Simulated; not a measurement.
**One structure, 3 elements: CoSi, CoGe, CoSn**

Plane-wave DFT with scalar-relativistic PAW potentials, cutoff 420 eV, Γ-centred meshes chosen by cell and gap, Gaussian smearing with energies taken to zero width. Every cell was relaxed (cell and atoms) in a run of its own, within the symmetry of its start. Functional: PBEsol.

All members share space group P2_13 and the same sites; only the element on one set of sites changes (Si, Ge, Sn). Members needn't be the stable form of their composition. Energies over the elements, where given, are against the elements' standard states in the same functional (H₂, N₂, O₂ and halogens uncorrected, Hg as a solid). The first member:

Space group P2_13 (No. 198). a = 4.386 Å, b = 4.386 Å, c = 4.386 Å, α = 90.00°, β = 90.00°, γ = 90.00°
| atom | site | symmetry | x | y | z |
| --- | --- | --- | --- | --- | --- |
| Co | 4a | .3. | 0.1456 | 0.1456 | 0.1456 |
| Si | 4a | .3. | 0.8433 | 0.8433 | 0.8433 |

Problem. How do size, gap and binding change down the group?

Solution.
| compound | V (Å³/atom) | a (Å) | energy over elements (eV/atom) |
| --- | --- | --- | --- |
| CoSi | 10.55 | 4.386 | -0.730 |
| CoGe | 11.91 | 4.568 | -0.298 |
| CoSn | 15.08 | 4.941 | 0.006 |

Over the series the volume grows at each step down the group; all are metallic on the mesh; binding against the elements weakens.

Spin polarisation was left out, and a magnetic state may lie lower.

Run times: 7 timed runs behind this (inputs of 2 to 8 atoms) took 0.85 to 82 s of wall time each (median 24 s), on 1 to 4 threads of various AMD EPYC and Intel Xeon processors (where recorded). Launch command of the longest: `dft run input.yaml --threads 2 --pin off --max-ram 5120MiB --backend cpu --events-out ev --progress --plain --runs-dir out`. Some hosts were shared with other jobs. The program was a development build.
